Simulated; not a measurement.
**Calculated gradients around a point defect for BP with yttrium replacing B**

Defect: yttrium replacing B, neutral cell, 54 atoms; a supercell of BP (zinc blende type, F-43m) built from an entry of the Crystallography Open Database (COD), with the ions relaxed around the defect (PBE).

```cif
data_structure
_symmetry_space_group_name_H-M 'P 1'
_symmetry_Int_Tables_number 1
_cell_length_a 9.6266
_cell_length_b 9.6266
_cell_length_c 9.6266
_cell_angle_alpha 60.000
_cell_angle_beta 60.000
_cell_angle_gamma 60.000
_cell_volume 630.81
loop_
_atom_site_label
_atom_site_type_symbol
_atom_site_fract_x
_atom_site_fract_y
_atom_site_fract_z
_atom_site_occupancy
Y1 Y 0.00000 0.00000 0.00000 1
B2 B 0.99846 0.99846 0.33993 1
B3 B 0.99846 0.99846 0.66315 1
B4 B 0.99846 0.33993 0.99846 1
B5 B 0.99907 0.33364 0.33364 1
B6 B 0.99846 0.33993 0.66315 1
B7 B 0.99846 0.66315 0.99846 1
B8 B 0.99846 0.66315 0.33993 1
B9 B 0.00019 0.66660 0.66660 1
B10 B 0.33993 0.99846 0.99846 1
B11 B 0.33364 0.99907 0.33364 1
B12 B 0.33993 0.99846 0.66315 1
B13 B 0.33364 0.33364 0.99907 1
B14 B 0.33364 0.33364 0.33364 1
B15 B 0.33349 0.33349 0.66651 1
B16 B 0.33993 0.66315 0.99846 1
B17 B 0.33349 0.66651 0.33349 1
B18 B 0.33349 0.66651 0.66651 1
B19 B 0.66315 0.99846 0.99846 1
B20 B 0.66315 0.99846 0.33993 1
B21 B 0.66660 0.00019 0.66660 1
B22 B 0.66315 0.33993 0.99846 1
B23 B 0.66651 0.33349 0.33349 1
B24 B 0.66651 0.33349 0.66651 1
B25 B 0.66660 0.66660 0.00019 1
B26 B 0.66651 0.66651 0.33349 1
B27 B 0.66660 0.66660 0.66660 1
P28 P 0.10412 0.10412 0.10412 1
P29 P 0.08135 0.08135 0.41865 1
P30 P 0.10412 0.10412 0.68765 1
P31 P 0.08135 0.41865 0.08135 1
P32 P 0.08135 0.41865 0.41865 1
P33 P 0.08391 0.41660 0.74975 1
P34 P 0.10412 0.68765 0.10412 1
P35 P 0.08391 0.74975 0.41660 1
P36 P 0.08391 0.74975 0.74975 1
P37 P 0.41865 0.08135 0.08135 1
P38 P 0.41865 0.08135 0.41865 1
P39 P 0.41660 0.08391 0.74975 1
P40 P 0.41865 0.41865 0.08135 1
P41 P 0.41666 0.41666 0.41666 1
P42 P 0.41666 0.41666 0.75001 1
P43 P 0.41660 0.74975 0.08391 1
P44 P 0.41666 0.75001 0.41666 1
P45 P 0.41660 0.74975 0.74975 1
P46 P 0.68765 0.10412 0.10412 1
P47 P 0.74975 0.08391 0.41660 1
P48 P 0.74975 0.08391 0.74975 1
P49 P 0.74975 0.41660 0.08391 1
P50 P 0.75001 0.41666 0.41666 1
P51 P 0.74975 0.41660 0.74975 1
P52 P 0.74975 0.74975 0.08391 1
P53 P 0.74975 0.74975 0.41660 1
P54 P 0.75000 0.75000 0.75000 1
```

Atom numbers follow the list; atoms alike are taken as one site, whose name carries the number of the first.

The defect sits at fractional position (0.0000, 0.0000, 0.0000).

Level of theory: DFT, PBE, plane waves and PAW, scalar-relativistic, 420 eV cutoff, Γ-centred 3×3×3 k-points, Fermi–Dirac smearing 0.01 eV.

Conventions: |V_zz| ≥ |V_yy| ≥ |V_xx|, η = (V_xx − V_yy)/V_zz, C_Q = eQV_zz/h.

Moments used: Q(11B) = 40.59 mb. A dash for C_Q marks nuclei without such a moment.

Q: What gradients do the nuclei at and around the defect feel?

A: The run is not spin-polarised.

```json
{"site": "Y", "atoms alike": "1", "distance (Å)": "0.00", "V_zz (10²¹ V/m²)": "0.00", "η": "–", "C_Q (MHz)": "–"}
{"site": "P28", "atoms alike": "4", "distance (Å)": "2.46", "V_zz (10²¹ V/m²)": "-9.71", "η": "0.00", "C_Q (MHz)": "–"}
{"site": "B2", "atoms alike": "12", "distance (Å)": "3.26", "V_zz (10²¹ V/m²)": "-0.31", "η": "0.93", "C_Q (MHz)": "-0.307"}
{"site": "P33", "atoms alike": "12", "distance (Å)": "3.76", "V_zz (10²¹ V/m²)": "-0.42", "η": "0.83", "C_Q (MHz)": "–"}
{"site": "B15", "atoms alike": "6", "distance (Å)": "4.54", "V_zz (10²¹ V/m²)": "-0.036", "η": "0.28", "C_Q (MHz)": "-0.035"}
{"site": "P29", "atoms alike": "6", "distance (Å)": "4.94", "V_zz (10²¹ V/m²)": "-0.89", "η": "0.13", "C_Q (MHz)": "–"}
{"site": "B5", "atoms alike": "4", "distance (Å)": "5.56", "V_zz (10²¹ V/m²)": "-0.082", "η": "0.00", "C_Q (MHz)": "-0.080"}
{"site": "P54", "atoms alike": "1", "distance (Å)": "5.90", "V_zz (10²¹ V/m²)": "0.00", "η": "–", "C_Q (MHz)": "–"}
```

The nearest sites are listed, then the nearest (where missing) and the farthest of each element: 8 of 10 sites, with |V_zz| up to 0.43 on the others.

In the pure host every site is cubic and has no gradient, so all of these come from the defect and its images; values under about 0.05 can also be noise of the relaxation.

The impurity has 4 P at 2.46 Å.

The defect repeats with the cell of 54 atoms, so it feels its images. P29, B5 and P54 lie about as near to a second image as to the first, so V_zz and η there (zeros too) aren't those beside a lone defect. The relaxation keeps the site symmetry -43m of the start, so the impurity can't leave its site; a start off the site could end lower. With a gap of 0.8 eV on this mesh, small gradients can still move by 0.1 × 10²¹ V/m² or more as the k-mesh gets denser. The cell keeps the host's lattice, and with the defect in it the PBE pressure is 8 GPa. Where η is near 1 the sign of V_zz means little.

Time and hardware: the run behind this (54 atoms in its input) took 5.8 min on one thread of Arm Neoverse V1. The command was `dft run input.yaml --threads 1 --pin off --max-ram 3072MiB --backend cpu --events-out ev --progress --plain --runs-dir out`. The machine was shared with other jobs. The program was a development build.
